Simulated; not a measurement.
# Eu on a Zn site in ZnS, calculated

Computed with a plane-wave PAW code (scalar-relativistic, PAW set soft_2): PBE+U (Eu 6 eV), collinear spin, 420 eV cutoff, k-mesh 2×2×2 shifted by half a step. The host itself was relaxed with PBE.

The relaxed host crystal (Kohn–Sham gap 2.02 eV over the whole zone):

```cif
data_structure
_symmetry_space_group_name_H-M 'P 1'
_symmetry_Int_Tables_number 1
_cell_length_a 3.8483
_cell_length_b 3.8483
_cell_length_c 3.8483
_cell_angle_alpha 60.000
_cell_angle_beta 60.000
_cell_angle_gamma 60.000
_cell_volume 40.30
loop_
_atom_site_label
_atom_site_type_symbol
_atom_site_fract_x
_atom_site_fract_y
_atom_site_fract_z
_atom_site_occupancy
Zn1 Zn 0.00000 0.00000 0.00000 1
S1 S 0.25000 0.25000 0.25000 1
```

Supercell of 32 atoms, rows of the matrix [[-1,-1,3],[-1,-1,-1],[3,-1,-1]] times the cell vectors; Eu on a Zn site at (0.000, 0.000, 0.000) in fractions of the cell above. Atoms are relaxed at the host's cell; charged cells sit in a uniform background.

How does the lattice relax around the defect, and where do the electrons go?

Distances from the Eu atom (Å), by shell of the perfect crystal:

```csv
shell,perfect crystal,charge +1,charge 0
4 S,2.36,2.73,2.72
```

| charge | moment of the cell (μB) | moment on Eu (μB) | 4f electrons on Eu | gap of the cell on the mesh (eV) | carriers |
| --- | --- | --- | --- | --- | --- |
| +1 | 6.00 | 6.71 | 6.9 | 0.00 | in a band of the host or near its edge |
| 0 | 7.00 | 6.80 | 7.0 | 3.21 | none in the bands |

On this mesh the host's own supercell has a gap of 3.59 eV.

The moment on Eu matches Eu2+ (4f7) at charge 0. At charge +1 a carrier lies in a band of the host or at its edge (levels aligned by the semicore states), so it isn't shown to be bound to the defect (semilocal functionals spread carriers too far and can miss a bound one), and no level is taken from that state.

No formation energy is given, since the elements' reference energies were found without the U used here.

No transition between neighbouring charges can be given. At the valence band top the charges +1 and 0 tie once band filling is counted. Lowest charge for a Fermi level at mid gap: 0, at the conduction band bottom: 0 (among the charges +1, 0).

Relaxed cell at charge 0:

```
ZnS Eu_Zn charge 0
1.0
     5.4424    5.4424   -5.4424
    -5.4424   -5.4424   -5.4424
    -5.4424    5.4424    5.4424
Eu Zn S
1 15 16
Direct
  0.2500 0.5000 0.2500
  0.5048 0.2447 0.2500
  0.7500 0.0000 0.2500
  0.7500 0.5000 0.7500
  0.9947 0.5000 0.5048
  0.2500 0.2447 0.5048
  0.5053 0.0101 0.5053
  0.7601 0.7553 0.5053
  0.9947 0.7548 0.2500
  0.5048 0.5000 0.9947
  0.7399 0.2452 0.9952
  0.9952 0.2452 0.7399
  0.2500 0.0000 0.7500
  0.5053 0.7553 0.7601
  0.9952 0.9899 0.9952
  0.2500 0.7548 0.9947
  0.2500 0.5000 0.9612
  0.4944 0.2486 0.9986
  0.7542 0.0042 0.0056
  0.7458 0.5000 0.5014
  0.9612 0.5000 0.2500
  0.2500 0.2112 0.2500
  0.5014 0.9958 0.2500
  0.7458 0.7514 0.2500
  0.9986 0.7444 0.9986
  0.5014 0.5000 0.7458
  0.7542 0.2556 0.7542
  0.9986 0.2486 0.4944
  0.2500 0.9958 0.5014
  0.5388 0.7888 0.5388
  0.0056 0.0042 0.7542
  0.2500 0.7514 0.7458
```

Caveats: open f or d shells may hold a state above the lowest; at charge +1: bands were filled unevenly over the k points at some point of the run; semilocal functionals make gaps too small, which shifts levels too; small supercell, so energies and levels can be off by tenths of an eV; the atoms kept the symmetry of the start, so a distorted state could lie lower; the program doubts the potential alignment, as is usual in cells this small.

Cost: 6 of the runs behind this took 0.79 to 68 s of wall time each (median 6.8 s), on 8 threads of Arm Neoverse V1. For example: PBE cell relaxation (2 atoms), 1.5 s; PBE single point (32 atoms), 6.8 s; PBE phonon run, 6.8 s; PBE+U relaxation (2 runs, 32 atoms), 51 to 68 s each. Launch command: `dft run input.yaml --threads 8 --pin off --max-ram 16384MiB --backend cpu --events-out ev --progress --plain --runs-dir out`. The times give a sense of scale, and aren't a controlled comparison. The machines were shared, and the program was a development build.
